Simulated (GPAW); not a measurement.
# ZrPbO3 (Pm-3m) in GPAW: further runs

The runs below take ZrPbO3 through dielectric tensor, with PBE+U.

Program: GPAW 26.7.0. These are calculated values, not measurements. Logs are shortened: lines on timing, memory, paths and dates and some standing lists are left out, and cuts for length are marked. The log counts tension as positive stress, the text compression.

## Step 1: The structure

It takes space group Pm-3m (No. 221, cubic). The conventional cell has a = 4.209 Å, b = 4.209 Å, c = 4.209 Å, α = 90.00°, β = 90.00°, γ = 90.00°. Pb (site symmetry m-3m) has 12 O at 2.98 Å as nearest neighbours. Zr (site symmetry m-3m) is surrounded by 6 O at 2.10 Å. O (site symmetry 4/mmm) has 2 Zr at 2.10 Å as nearest neighbours.

The cell is a database's computed one.

## Step 2: Dielectric tensor, PBE+U

run.py

```python
import numpy as np
from ase import Atoms
from ase.dft.bandgap import bandgap
from ase.io import write
from gpaw import GPAW, PW
from gpaw.response.df import DielectricFunction

atoms = Atoms(['Pb', 'Zr', 'O', 'O', 'O'],
              cell=[[4.208933, 0.0, 0.0],
                    [0.0, 4.208933, 0.0],
                    [0.0, 0.0, 4.208933]],
              scaled_positions=[[0.5, 0.5, 0.5],
                                [0.0, 0.0, 0.0],
                                [0.0, 0.5, 0.0],
                                [0.0, 0.0, 0.5],
                                [0.5, 0.0, 0.0]],
              pbc=True)

calc = GPAW(mode=PW(550),
            xc='PBE',
            kpts={'size': (5, 5, 5), 'gamma': True},
            occupations={'name': 'fermi-dirac', 'width': 0.001},
            setups={'Zr': ':d,4.0'},
            nbands=38,
            convergence={'density': 1e-06},
            maxiter=150,
            txt='gpaw.txt')
atoms.calc = calc
energy = atoms.get_potential_energy()
calc.write('gs.gpw')
write('result.traj', atoms)
print(f'Energy: {energy:.6f} eV')
print('Fermi level:', round(calc.get_fermi_level(), 4), 'eV')
print(f'Gap: {bandgap(calc)[0]:.4f} eV, direct: {bandgap(calc, direct=True)[0]:.4f} eV')

for size in [(9, 9, 9)]:
    name = 'x'.join(str(n) for n in size)
    dense = calc.fixed_density(kpts={'size': size, 'gamma': True},
                               nbands=68, convergence={'bands': 62, 'eigenstates': 1e-7},
                               update_fermi_level=True, txt=f'dense-{name}.txt')
    dense.write(f'{name}.gpw', mode='all')
    df = DielectricFunction(f'{name}.gpw', frequencies=np.array([0.0]), hilbert=False, eta=0.001,
                            ecut=80, nbands=62, intraband=False, txt=f'df-{name}.txt')
    for xc in ['RPA']:
        for direction in ['x', 'y', 'z', [0, 1, 1], [1, 0, 1], [1, 1, 0]]:
            e0, e = df.get_macroscopic_dielectric_constant(xc=xc, direction=direction)
            print(f'{name} {xc} {direction}: {e0:.4f} without, {e:.4f} with local fields')
```

Potentials or basis: GPAW PAW data sets (gpaw-data 1.2.1), pw.

Launch:

```sh
$ OMP_NUM_THREADS=1 python run.py
```

gpaw.txt:

```text
__  _  _
 | _ |_)|_||  |
 |__||  | ||/\| - 26.7.0

Input parameters:
  mode=PW(ecut=550.0),
  convergence={'density': 1e-06},
  kpts=MonkhorstPack(size=(5, 5, 5), gamma=True),
  maxiter=150,
  nbands=38,
  occupations=Occupations(name='fermi-dirac', width=0.001),
  setups={'Zr': ':d,4.0'},
  xc=XC(name='PBE')

Diagonalizing LCAO Hamiltonian
Converting LCAO to pw mode
    .---------.
   /|         |
  / |         |
 *  |         |
 |  |  Pb     |
 |  .---------.
 O /         /
 |/         /
 Zr---O----*

Atoms  # Å, Bohr magnetons
|   | symbol |        x |        y |        z |    initial magnetic moments |
|---|--------|----------|----------|----------|-----------------------------|
| 0 |     Pb | 2.104467 | 2.104467 | 2.104467 | ( 0.0000,  0.0000,  0.0000) |
| 1 |     Zr | 0.000000 | 0.000000 | 0.000000 | ( 0.0000,  0.0000,  0.0000) |
| 2 |      O | 0.000000 | 2.104467 | 0.000000 | ( 0.0000,  0.0000,  0.0000) |
| 3 |      O | 0.000000 | 0.000000 | 2.104467 | ( 0.0000,  0.0000,  0.0000) |
| 4 |      O | 2.104467 | 0.000000 | 0.000000 | ( 0.0000,  0.0000,  0.0000) |

Unit cell  # Å
| periodic |        x |        y |        z |  lengths |    angles |
|----------|----------|----------|----------|----------|-----------|
|      yes | 4.208933 | 0.000000 | 0.000000 | 4.208933 | 90.000000 |
|      yes | 0.000000 | 4.208933 | 0.000000 | 4.208933 | 90.000000 |
|      yes | 0.000000 | 0.000000 | 4.208933 | 4.208933 | 90.000000 |

Number of symmetries: 48
Symmetry operations  # r_c * U_cc + t_c -> r_c
|    | kind |            matrix            |
|----|------|------------------------------|
|  0 |  E   |  1, 0, 0,  0, 1, 0,  0, 0, 1 |
|  1 |  σ   |  1, 0, 0,  0, 1, 0,  0, 0,-1 |
|  2 |  σ   |  1, 0, 0,  0, 0, 1,  0, 1, 0 |
|  3 |  C4  |  1, 0, 0,  0, 0, 1,  0,-1, 0 |
|  4 |  C4  |  1, 0, 0,  0, 0,-1,  0, 1, 0 |
|  5 |  σ   |  1, 0, 0,  0, 0,-1,  0,-1, 0 |
|  6 |  σ   |  1, 0, 0,  0,-1, 0,  0, 0, 1 |
|  7 |  C2  |  1, 0, 0,  0,-1, 0,  0, 0,-1 |
|  8 |  σ   |  0, 1, 0,  1, 0, 0,  0, 0, 1 |
|  9 |  C2  |  0, 1, 0,  1, 0, 0,  0, 0,-1 |
| 10 |  C3  |  0, 1, 0,  0, 0, 1,  1, 0, 0 |
| 11 |  S6  |  0, 1, 0,  0, 0, 1, -1, 0, 0 |
| 12 |  S6  |  0, 1, 0,  0, 0,-1,  1, 0, 0 |
| 13 |  C3  |  0, 1, 0,  0, 0,-1, -1, 0, 0 |
| 14 |  C4  |  0, 1, 0, -1, 0, 0,  0, 0, 1 |
| 15 |  S4  |  0, 1, 0, -1, 0, 0,  0, 0,-1 |
| 16 |  C3  |  0, 0, 1,  1, 0, 0,  0, 1, 0 |
| 17 |  S6  |  0, 0, 1,  1, 0, 0,  0,-1, 0 |
| 18 |  σ   |  0, 0, 1,  0, 1, 0,  1, 0, 0 |
| 19 |  C4  |  0, 0, 1,  0, 1, 0, -1, 0, 0 |
| 20 |  C2  |  0, 0, 1,  0,-1, 0,  1, 0, 0 |
| 21 |  S4  |  0, 0, 1,  0,-1, 0, -1, 0, 0 |
| 22 |  S6  |  0, 0, 1, -1, 0, 0,  0, 1, 0 |
| 23 |  C3  |  0, 0, 1, -1, 0, 0,  0,-1, 0 |
| 24 |  S6  |  0, 0,-1,  1, 0, 0,  0, 1, 0 |
| 25 |  C3  |  0, 0,-1,  1, 0, 0,  0,-1, 0 |
| 26 |  C4  |  0, 0,-1,  0, 1, 0,  1, 0, 0 |
| 27 |  σ   |  0, 0,-1,  0, 1, 0, -1, 0, 0 |
| 28 |  S4  |  0, 0,-1,  0,-1, 0,  1, 0, 0 |
| 29 |  C2  |  0, 0,-1,  0,-1, 0, -1, 0, 0 |
| 30 |  C3  |  0, 0,-1, -1, 0, 0,  0, 1, 0 |
| 31 |  S6  |  0, 0,-1, -1, 0, 0,  0,-1, 0 |
| 32 |  C4  |  0,-1, 0,  1, 0, 0,  0, 0, 1 |
| 33 |  S4  |  0,-1, 0,  1, 0, 0,  0, 0,-1 |
| 34 |  S6  |  0,-1, 0,  0, 0, 1,  1, 0, 0 |
| 35 |  C3  |  0,-1, 0,  0, 0, 1, -1, 0, 0 |
| 36 |  C3  |  0,-1, 0,  0, 0,-1,  1, 0, 0 |
| 37 |  S6  |  0,-1, 0,  0, 0,-1, -1, 0, 0 |
| 38 |  σ   |  0,-1, 0, -1, 0, 0,  0, 0, 1 |
| 39 |  C2  |  0,-1, 0, -1, 0, 0,  0, 0,-1 |
| 40 |  σ   | -1, 0, 0,  0, 1, 0,  0, 0, 1 |
| 41 |  C2  | -1, 0, 0,  0, 1, 0,  0, 0,-1 |
| 42 |  C2  | -1, 0, 0,  0, 0, 1,  0, 1, 0 |
| 43 |  S4  | -1, 0, 0,  0, 0, 1,  0,-1, 0 |
| 44 |  S4  | -1, 0, 0,  0, 0,-1,  0, 1, 0 |
| 45 |  C2  | -1, 0, 0,  0, 0,-1,  0,-1, 0 |
| 46 |  C2  | -1, 0, 0,  0,-1, 0,  0, 0, 1 |
| 47 |  i   | -1, 0, 0,  0,-1, 0,  0, 0,-1 |

BZ-sampling:
  Number of BZ points: 125
  Number of IBZ points: 10

  Monkhorst-Pack size: [5, 5, 5]
  Monkhorst-Pack shift: [0, 0, 0]

K-points  # in reciprocal-cell coordinates
|   |                                coordinates |     weight |
|---|--------------------------------------------|------------|
| 0 | (  0.00000000,   0.00000000,   0.00000000) | 0.00800000 |
| 1 | (  0.20000000,   0.00000000,   0.00000000) | 0.04800000 |
| 2 | (  0.20000000,   0.20000000,   0.00000000) | 0.09600000 |
| 3 | (  0.20000000,   0.20000000,   0.20000000) | 0.06400000 |
| 4 | (  0.40000000,   0.00000000,   0.00000000) | 0.04800000 |
| 5 | (  0.40000000,   0.20000000,   0.00000000) | 0.19200000 |
| 6 | (  0.40000000,   0.20000000,   0.20000000) | 0.19200000 |
| 7 | (  0.40000000,   0.40000000,   0.00000000) | 0.09600000 |
| 8 | (  0.40000000,   0.40000000,   0.20000000) | 0.19200000 |
| 9 | (  0.40000000,   0.40000000,   0.40000000) | 0.06400000 |

Plane wave coefficients: 2203
Cutoff: 550.0 eV

Spin-components: 1 (collinear spins)
Bands:           38
Projectors:      27
Spin-degeneracy: 2
Datatype:        complex128

Parallelization:
  kpt:    1
  domain: 1
  band:   1

Density:
  Valence electrons: 44.0
  Components: 1
  Grid points: [24 24 24]
  Charge: 0.0  # |e|

Potential:
  Grid points: [24 24 24]

species:
  Pb:
    name:    Lead
    Z:       82.0
    valence: 14
    core:    68
    charge:  0.0  # [|e|]
    compensation charges:
      type: gauss
      rc: 0.38  # [Å]
      lmax: 2
    cutoffs:
      filter: 2.36  # [Å]
      core: 2.43  # [Å]
    projectors
    | kind |    occ | energy [eV] | rcut [Å] |
    |------|--------|-------------|----------|
    |   6s |  2.000 |     -11.969 |    1.259 |
    |   6p |  2.000 |      -3.506 |    1.275 |
    |   5d | 10.000 |     -21.211 |    1.217 |
    |    s |        |      15.243 |    1.259 |
    |    p |        |      23.705 |    1.275 |
    |    d |        |       6.001 |    1.217 |

    Using partial waves for Pb as LCAO basis

  Zr:
    name:    Zirconium
    Z:       40.0
    valence: 12
    core:    28
    charge:  0.0  # [|e|]
    Hubbard: {U: 4.0,  # eV
              l: 2,
              scale: True}
    compensation charges:
      type: gauss
      rc: 0.40  # [Å]
      lmax: 2
    cutoffs:
      filter: 2.39  # [Å]
      core: 1.59  # [Å]
    projectors
    | kind |    occ | energy [eV] | rcut [Å] |
    |------|--------|-------------|----------|
    |   4s |  2.000 |     -54.478 |    1.323 |
    |   5s |  2.000 |      -4.438 |    1.323 |
    |   4p |  6.000 |     -32.467 |    1.334 |
    |   5p |  0.000 |      -1.470 |    1.334 |
    |   4d |  2.000 |      -3.600 |    1.244 |
    |    d |        |      23.611 |    1.244 |

    Using partial waves for Zr as LCAO basis

  O:
    name:    Oxygen
    Z:       8.0
    valence: 6
    core:    2
    charge:  0.0  # [|e|]
    compensation charges:
      type: gauss
      rc: 0.21  # [Å]
      lmax: 2
    cutoffs:
      filter: 1.17  # [Å]
      core: 0.83  # [Å]
    projectors
    | kind |    occ | energy [eV] | rcut [Å] |
    |------|--------|-------------|----------|
    |   2s |  2.000 |     -23.961 |    0.688 |
    |   2p |  4.000 |      -9.029 |    0.598 |
    |    s |        |       3.251 |    0.688 |
    |    p |        |      18.182 |    0.598 |
    |    d |        |       0.000 |    0.619 |

    Using partial waves for O as LCAO basis

Reference energy: -671290.591503  # eV

eigensolver:
  PPCG
  Converge bands: occupied
  niter=2

density mixing:
  MSR1-Mixer
  Pratt-step length: 0.05
  Maximum mixing coefficient: 0.75
  Old densities: 10
  SVD Regularization: 0.005
  Good broyden scale: 1.0
  Trust region scale: 1.0
  Backstep threshold: 4.0
  History deletion threshold: 6.0
  Fourier metric: weight=20.0, sigma=0.015

occupation numbers:
  Fermi-Dirac:
    width: 0.0010  # eV

poisson solver:
  ecut: 4400.0  # eV

xc functional:
  name: PBE with 2 nearest neighbor stencil

convergence criteria:
- Maximum integral of absolute [dens]ity change: 1e-06 electrons / valence electron
- Maximum [total energy] change in last 3 cyles: 0.0005 eV / valence electron
- Maximum integral of absolute [eigenst]ate change: 4e-08 eV^2 / valence electron
maximum number of iterations: 150

SCF iterations
|iter     | |      energy | eigst |  dens |
|---------|-|-------------|-------|-------|
|iter:   1| |  -43.087360 | +0.16 |       |
|iter:   2| |  -40.998993 | -1.33 | -0.83 |
|iter:   3| |  -35.887607 | -0.57 | -0.89 |
|iter:   4| |  -35.854566 | -2.38 | -1.46 |
|iter:   5| |  -35.860750 | -2.78 | -1.69 |
|iter:   6| |  -35.861653c| -4.25 | -2.60 |
|iter:   7| |  -35.862121c| -5.04 | -2.96 |
|iter:   8| |  -35.862136c| -6.47 | -3.78 |
|iter:   9| |  -35.862137c| -7.57c| -4.36 |
|iter:  10| |  -35.862137c| -8.40c| -5.23 |
|iter:  11| |  -35.862137c| -8.85c| -5.73 |
|iter:  12| |  -35.862137c| -9.62c| -6.63c|

Converged in 12 steps
Energy contributions relative to reference atoms: (reference = -671290.591503)

Energy contributions:
  Kinetic:          33.556138
  Coulomb:         -39.529226
  Zero:              0.387025
  External:          0.000000
  Xc:              -30.276074
  Entropy:          -0.000000
  Spinorbit:         0.000000
  ----------------------------
  Free energy:     -35.862137
  Extrapolated:    -35.862137

dipole moment: (-39.053488, -39.053488, -39.053488)  # |e|*Ang

Fermi level: 6.222
Eigenvalues  # (at kpt = [0.000, 0.000, 0.000])
| band index |      eig [eV] | occ [0-2] |
|------------|---------------|-----------|
|          0 |       -42.282 |     2.000 |
|        ... |               |           |
|         14 |         3.446 |     2.000 |
|         15 |         3.446 |     2.000 |
|         16 |         5.017 |     2.000 |
|         17 |         5.017 |     2.000 |
|         18 |         5.017 |     2.000 |
|         19 |         5.396 |     2.000 |
[... 8 lines left out ...]
|         28 |        13.632 |     0.000 |
|         29 |        13.632 |     0.000 |
|        ... |               |           |
|         37 |        23.274 |     0.000 |

Gap: 2.736 eV
Transition (v -> c):
  (s=0, k=9, n=21, [0.40, 0.40, 0.40]) -> (s=0, k=4, n=22, [0.40, 0.00, 0.00])
Direct/indirect transitions are different
Direct gap: 3.009 eV
Transition at: (s=0, k=4, n=21, [0.40, 0.00, 0.00])
# Writing to gs.gpw (mode='')
```

Run time: 6.5 min. Hardware: 1 thread of Intel Xeon at 2.50GHz (Skylake/Cascade Lake), shared host; peak memory 0.5 GiB.

What came out:

* Free energy: -35.8621 eV
* Band gap on the k mesh: 2.74 eV, indirect (least direct gap 3.01 eV)
* Electronic dielectric tensor (diagonal): 6.15

Electronic dielectric tensor:
```
6.15 0.00 0.00
0.00 6.15 0.00
0.00 0.00 6.15
```

Caveat: the long-wavelength limit can be off by several per cent where d states take part; response on these states lacks terms of the Hamiltonian; spin-orbit coupling is left out, which as a rule narrows the gap of such compounds by several tenths of an eV; an odd mesh through Γ misses points on the zone boundary, where band edges often lie.

## Step 3: Dielectric tensor, PBE+U

Edit run.py of step 2 so:

```diff
@@ -22,3 +22,3 @@
             occupations={'name': 'fermi-dirac', 'width': 0.001},
-            setups={'Zr': ':d,4.0'},
+            setups={'Zr': ':d,6.0'},
             nbands=38,
```

Potentials or basis: GPAW PAW data sets (gpaw-data 1.2.1), pw.

Launch:

```sh
$ OMP_NUM_THREADS=1 python run.py
```

gpaw.txt:

```text
__  _  _
 | _ |_)|_||  |
 |__||  | ||/\| - 26.7.0

Input parameters:
  mode=PW(ecut=550.0),
  convergence={'density': 1e-06},
  kpts=MonkhorstPack(size=(5, 5, 5), gamma=True),
  maxiter=150,
  nbands=38,
  occupations=Occupations(name='fermi-dirac', width=0.001),
  setups={'Zr': ':d,6.0'},
  xc=XC(name='PBE')

Diagonalizing LCAO Hamiltonian
Converting LCAO to pw mode
    .---------.
   /|         |
  / |         |
 *  |         |
 |  |  Pb     |
 |  .---------.
 O /         /
 |/         /
 Zr---O----*

Atoms  # Å, Bohr magnetons
|   | symbol |        x |        y |        z |    initial magnetic moments |
|---|--------|----------|----------|----------|-----------------------------|
| 0 |     Pb | 2.104467 | 2.104467 | 2.104467 | ( 0.0000,  0.0000,  0.0000) |
| 1 |     Zr | 0.000000 | 0.000000 | 0.000000 | ( 0.0000,  0.0000,  0.0000) |
| 2 |      O | 0.000000 | 2.104467 | 0.000000 | ( 0.0000,  0.0000,  0.0000) |
| 3 |      O | 0.000000 | 0.000000 | 2.104467 | ( 0.0000,  0.0000,  0.0000) |
| 4 |      O | 2.104467 | 0.000000 | 0.000000 | ( 0.0000,  0.0000,  0.0000) |

Unit cell  # Å
| periodic |        x |        y |        z |  lengths |    angles |
|----------|----------|----------|----------|----------|-----------|
|      yes | 4.208933 | 0.000000 | 0.000000 | 4.208933 | 90.000000 |
|      yes | 0.000000 | 4.208933 | 0.000000 | 4.208933 | 90.000000 |
|      yes | 0.000000 | 0.000000 | 4.208933 | 4.208933 | 90.000000 |

Number of symmetries: 48
Symmetry operations  # r_c * U_cc + t_c -> r_c
|    | kind |            matrix            |
|----|------|------------------------------|
|  0 |  E   |  1, 0, 0,  0, 1, 0,  0, 0, 1 |
|  1 |  σ   |  1, 0, 0,  0, 1, 0,  0, 0,-1 |
|  2 |  σ   |  1, 0, 0,  0, 0, 1,  0, 1, 0 |
|  3 |  C4  |  1, 0, 0,  0, 0, 1,  0,-1, 0 |
|  4 |  C4  |  1, 0, 0,  0, 0,-1,  0, 1, 0 |
|  5 |  σ   |  1, 0, 0,  0, 0,-1,  0,-1, 0 |
|  6 |  σ   |  1, 0, 0,  0,-1, 0,  0, 0, 1 |
|  7 |  C2  |  1, 0, 0,  0,-1, 0,  0, 0,-1 |
|  8 |  σ   |  0, 1, 0,  1, 0, 0,  0, 0, 1 |
|  9 |  C2  |  0, 1, 0,  1, 0, 0,  0, 0,-1 |
| 10 |  C3  |  0, 1, 0,  0, 0, 1,  1, 0, 0 |
| 11 |  S6  |  0, 1, 0,  0, 0, 1, -1, 0, 0 |
| 12 |  S6  |  0, 1, 0,  0, 0,-1,  1, 0, 0 |
| 13 |  C3  |  0, 1, 0,  0, 0,-1, -1, 0, 0 |
| 14 |  C4  |  0, 1, 0, -1, 0, 0,  0, 0, 1 |
| 15 |  S4  |  0, 1, 0, -1, 0, 0,  0, 0,-1 |
| 16 |  C3  |  0, 0, 1,  1, 0, 0,  0, 1, 0 |
| 17 |  S6  |  0, 0, 1,  1, 0, 0,  0,-1, 0 |
| 18 |  σ   |  0, 0, 1,  0, 1, 0,  1, 0, 0 |
[... 123 lines left out ...]
    |   4d |  2.000 |      -3.600 |    1.244 |
    |    d |        |      23.611 |    1.244 |

    Using partial waves for Zr as LCAO basis

  O:
    name:    Oxygen
    Z:       8.0
    valence: 6
    core:    2
    charge:  0.0  # [|e|]
    compensation charges:
      type: gauss
      rc: 0.21  # [Å]
      lmax: 2
    cutoffs:
      filter: 1.17  # [Å]
      core: 0.83  # [Å]
    projectors
    | kind |    occ | energy [eV] | rcut [Å] |
    |------|--------|-------------|----------|
    |   2s |  2.000 |     -23.961 |    0.688 |
    |   2p |  4.000 |      -9.029 |    0.598 |
    |    s |        |       3.251 |    0.688 |
    |    p |        |      18.182 |    0.598 |
    |    d |        |       0.000 |    0.619 |

    Using partial waves for O as LCAO basis

Reference energy: -671290.591503  # eV

eigensolver:
  PPCG
  Converge bands: occupied
  niter=2

density mixing:
  MSR1-Mixer
  Pratt-step length: 0.05
  Maximum mixing coefficient: 0.75
  Old densities: 10
  SVD Regularization: 0.005
  Good broyden scale: 1.0
  Trust region scale: 1.0
  Backstep threshold: 4.0
  History deletion threshold: 6.0
  Fourier metric: weight=20.0, sigma=0.015

occupation numbers:
  Fermi-Dirac:
    width: 0.0010  # eV

poisson solver:
  ecut: 4400.0  # eV

xc functional:
  name: PBE with 2 nearest neighbor stencil

convergence criteria:
- Maximum integral of absolute [dens]ity change: 1e-06 electrons / valence electron
- Maximum [total energy] change in last 3 cyles: 0.0005 eV / valence electron
- Maximum integral of absolute [eigenst]ate change: 4e-08 eV^2 / valence electron
maximum number of iterations: 150

SCF iterations
|iter     | |      energy | eigst |  dens |
|---------|-|-------------|-------|-------|
|iter:   1| |  -42.166945 | +0.16 |       |
|iter:   2| |  -40.011684 | -1.31 | -0.83 |
|iter:   3| |  -34.690149 | -0.53 | -0.88 |
|iter:   4| |  -34.672826 | -2.48 | -1.45 |
|iter:   5| |  -34.691170c| -2.68 | -1.68 |
|iter:   6| |  -34.692489c| -4.16 | -2.59 |
|iter:   7| |  -34.693247c| -4.95 | -2.94 |
|iter:   8| |  -34.693290c| -6.26 | -3.69 |
|iter:   9| |  -34.693292c| -7.29 | -4.30 |
|iter:  10| |  -34.693292c| -8.02c| -5.10 |
|iter:  11| |  -34.693292c| -8.59c| -5.61 |
|iter:  12| |  -34.693292c| -9.09c| -6.37c|

Converged in 12 steps
Energy contributions relative to reference atoms: (reference = -671290.591503)

Energy contributions:
  Kinetic:          33.133834
  Coulomb:         -38.919777
  Zero:              0.391033
  External:          0.000000
  Xc:              -29.298382
  Entropy:          -0.000000
  Spinorbit:         0.000000
  ----------------------------
  Free energy:     -34.693292
  Extrapolated:    -34.693292

dipole moment: (-39.061179, -39.061179, -39.061179)  # |e|*Ang

Fermi level: 6.225
Eigenvalues  # (at kpt = [0.000, 0.000, 0.000])
| band index |      eig [eV] | occ [0-2] |
|------------|---------------|-----------|
|          0 |       -42.700 |     2.000 |
|        ... |               |           |
|         14 |         3.483 |     2.000 |
|         15 |         3.483 |     2.000 |
|         16 |         5.091 |     2.000 |
|         17 |         5.091 |     2.000 |
|         18 |         5.091 |     2.000 |
|         19 |         5.428 |     2.000 |
[... 8 lines left out ...]
|         28 |        14.061 |     0.000 |
|         29 |        14.061 |     0.000 |
|        ... |               |           |
|         37 |        23.277 |     0.000 |

Gap: 2.720 eV
Transition (v -> c):
  (s=0, k=9, n=21, [0.40, 0.40, 0.40]) -> (s=0, k=4, n=22, [0.40, 0.00, 0.00])
Direct/indirect transitions are different
Direct gap: 3.000 eV
Transition at: (s=0, k=4, n=21, [0.40, 0.00, 0.00])
# Writing to gs.gpw (mode='')
```

stdout:

```text
Energy: -34.693292 eV
Fermi level: 6.2247 eV
Gap: 2.7199 eV, direct: 3.0003 eV
9x9x9 RPA x: 6.3980 without, 6.0342 with local fields
9x9x9 RPA y: 6.3980 without, 6.0342 with local fields
9x9x9 RPA z: 6.3980 without, 6.0342 with local fields
9x9x9 RPA [0, 1, 1]: 6.3980 without, 6.0342 with local fields
9x9x9 RPA [1, 0, 1]: 6.3980 without, 6.0342 with local fields
9x9x9 RPA [1, 1, 0]: 6.3980 without, 6.0342 with local fields
```

Run time: 5.3 min. Hardware: 1 thread of Intel Xeon at 2.50GHz (Skylake/Cascade Lake), shared host; peak memory 0.5 GiB.

Results:

* Free energy: -34.6933 eV
* Band gap on the k mesh: 2.72 eV, indirect (least direct gap 3.00 eV)
* Electronic dielectric tensor (diagonal): 6.03

Electronic dielectric tensor:
```
6.03 0.00 0.00
0.00 6.03 0.00
0.00 0.00 6.03
```

Caveat: the long-wavelength limit can be off by several per cent where d states take part; response on these states lacks terms of the Hamiltonian; spin-orbit coupling is left out, which as a rule narrows the gap of such compounds by several tenths of an eV; an odd mesh through Γ misses points on the zone boundary, where band edges often lie.

(Part 1 of 2 ends here.)
